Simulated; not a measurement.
## ZrS: pressure against volume

ZrS, Fm-3m, a = 5.229 Å. The structure is a COD entry; whether it is the stable form wasn't checked. The program: PBE, PAW, 420 eV, Γ-centred 14×14×14 mesh on 2 atoms, Gaussian smearing 0.10 eV; no spin polarisation. Symmetry fixes shape and atoms, so the cell is only scaled; pressure is positive in compression.

| V (Å³/atom) | P (GPa) |
| --- | --- |
| 15.723 | 22.66 |
| 16.259 | 15.52 |
| 16.795 | 9.47 |
| 17.331 | 4.33 |
| 17.867 | -0.02 |
| 18.403 | -3.71 |
| 18.939 | -6.84 |
| 19.653 | ? |

Task: Take V0 = 17.867 Å³/atom, count pressures from its P0 = -0.02 GPa, fit the third-order Birch–Murnaghan form to the other rows, and predict the missing pressure.

Result: With the Eulerian strain f = ½[(V0/V)^(2/3) − 1] and y = (P − P0)/[3f(1 + 2f)^(5/2)], the form is the line y = B0 + 1.5 B0 (B0′ − 4) f. Rows (f, y): 0.04448, 137.3; 0.03245, 136.4; 0.02106, 135.5; 0.01026, 134.3; -0.00976, 132.4; -0.01905, 131.5. Means f = 0.01324, y = 134.57; Σ(Δf)² = 0.002987, ΣΔfΔy = 0.2776; the slope is their ratio. y = 133.3 + 92.93 f GPa, so B0 = 133.3 GPa and B0′ = 4 + 2 × (92.93)/(3 × 133.3) = 4.46. At V = 19.653, f = -0.03077, y = 130.44 and P = -10.29 GPa. The run gave -10.28 GPa, so the fit is 0.01 GPa too low, within twice the rms miss on the fitted rows (0.010 GPa). The form still works here, 22 % of the fitted range beyond its end.

Wall time of the runs with 2 atoms in the input, where recorded: PBE single point (7 runs), 2.4 to 2.9 s each on one thread of AMD EPYC 7B13 (Zen 3); PBE cell relaxation, 16 s on one thread of Arm Neoverse V1. This isn't a like-for-like benchmark. The hosts were shared with other jobs. The program was a development build.
